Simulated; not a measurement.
Write a Python script for the Python package of the program (0.2.0) that makes a charge-density difference against the sublattices of WOF4, space group I4. Settings (first run): PBEsol, PAW, cutoff 460 eV, 6×6×6 k-points, cold smearing of 0.05 eV.

```cif
data_structure
_symmetry_space_group_name_H-M 'P 1'
_symmetry_Int_Tables_number 1
_cell_length_a 5.0187
_cell_length_b 5.0187
_cell_length_c 5.0187
_cell_angle_alpha 98.887
_cell_angle_beta 98.887
_cell_angle_gamma 133.713
_cell_volume 84.02
loop_
_atom_site_label
_atom_site_type_symbol
_atom_site_fract_x
_atom_site_fract_y
_atom_site_fract_z
_atom_site_occupancy
W1 W 0.00142 0.00142 0.00000 1
O1 O 0.44066 0.44066 0.00000 1
F1 F 0.65621 0.83952 0.64723 1
F2 F 0.00899 0.65621 0.81670 1
F3 F 0.83952 0.19229 0.18330 1
F4 F 0.19229 0.00899 0.35277 1
```

`wof4.py`
```python
# -*- coding: utf-8 -*-
"""Density of WOF4 less that of its sublattices."""

import dft as az
import numpy as np

vectors0 = np.array([
    [-3.263149, 3.263149, 1.97254],
    [3.263149, -3.263149, 1.97254],
    [3.263149, 3.263149, -1.97254],
])
sites = [
    ("W", (0.001417, 0.001417, 0.0)),
    ("O", (0.44066, 0.44066, 0.0)),
    ("F", (0.656215, 0.839519, 0.647226)),
    ("F", (0.008989, 0.656215, 0.816695)),
    ("F", (0.839519, 0.192294, 0.183305)),
    ("F", (0.192294, 0.008989, 0.352774)),
]


def make_crystal(cell):
    crystal = az.Crystal(lattice=az.Lattice.of(cell))
    for symbol, position in sites:
        crystal = crystal.atom(symbol, position)
    return crystal


def main():
    # same cell, cutoff and mesh for the crystal and its parts
    def solve(crystal):
        return (
            crystal.calculation()
            .functional("pbesol")
            .occupations("cold", width=0.05)
            .basis(460, grid_basis="typed")
            .kpoints(6, 6, 6)
            .density()
            .run(threads=1)
        )


    whole = solve(make_crystal(vectors0))
    difference = whole.density().channels[0].density_e_per_ang3.copy()
    binding = whole.report["free_energy_ev"]
    for element in ["W", "O", "F"]:
        part = az.Crystal(lattice=az.Lattice.of(vectors0))
        for symbol, position in sites:
            if symbol == element:
                part = part.atom(symbol, position)
        alone = solve(part)
        difference -= alone.density().channels[0].density_e_per_ang3
        binding -= alone.report["free_energy_ev"]
        print(f"{element} sublattice: {alone.report['n_electrons']:g} electrons, {alone.report['n_iterations']} iterations")

    voxel = abs(np.linalg.det(vectors0)) / difference.size
    print(f"energy of the crystal less its unpolarised sublattices: {binding / len(sites):.4f} eV/atom")
    print(f"net charge of the difference {difference.sum() * voxel:.5f} e, charge rearranged {0.5 * np.abs(difference).sum() * voxel:.3f} e")
    print(f"extremes {difference.min():.4f} and {difference.max():.4f} e/A^3")
    for (symbol, position) in sites:
        index = tuple(int(round(p * n)) % n for p, n in zip(position, difference.shape))
        print(f"  change of the pseudo-density at the grid point nearest {symbol}: {difference[index]:+.4f} e/A^3")
    profile = difference.mean(axis=(0, 1))
    print("planar mean along the third vector:", np.round(profile[:: max(len(profile) // 12, 1)], 4))


if __name__ == "__main__":
    main()
```

`python wof4.py` gives:
```text
DeckWarning: the atoms were moved onto the symmetric positions of the space group found under crystal.symmetry.tolerance 1.0e-5 (fractional; no operation is sought that the atoms, as they stand in a round, miss by more than twice it, and no atom is moved by as much as it), and the run uses the moved positions. Before [...]
W sublattice: 14 electrons, 8 iterations
O sublattice: 6 electrons, 10 iterations
F sublattice: 28 electrons, 9 iterations
energy of the crystal less its unpolarised sublattices: -6.1851 eV/atom
net charge of the difference -0.00000 e, charge rearranged 1.417 e
extremes -0.3313 and 0.4488 e/A^3
  change of the pseudo-density at the grid point nearest W: -0.1787 e/A^3
  change of the pseudo-density at the grid point nearest O: +0.0157 e/A^3
  change of the pseudo-density at the grid point nearest F: +0.1812 e/A^3
  change of the pseudo-density at the grid point nearest F: +0.0922 e/A^3
  change of the pseudo-density at the grid point nearest F: +0.2168 e/A^3
  change of the pseudo-density at the grid point nearest F: +0.2168 e/A^3
planar mean along the third vector: [-0.0074 -0.0039 -0.0084  0.0129  0.0028  0.0017 -0.0035  0.0017  0.0028
  0.0129 -0.0084 -0.0039]
```
(Warnings from the package without file and line, shortened, repeats left out.)

What to keep in mind:
- Spin is left out of this run.
- Spin-orbit coupling, which matters for elements this heavy, is left out.
- Grid values close to the nuclei reflect the PAW or pseudopotential construction, not the all-electron fields.
- The structure comes from a database of computed cells and needn't be a stable or known phase.
- Charge moved counts every rearrangement, bonding and polarisation too, and is no transfer between atoms; the bare sublattices are artificial references. Values near the nuclei depend on the potentials.
- Run time: 15 s on 1 thread of Arm Neoverse V2 (shared host), peak memory 0.41 GiB.
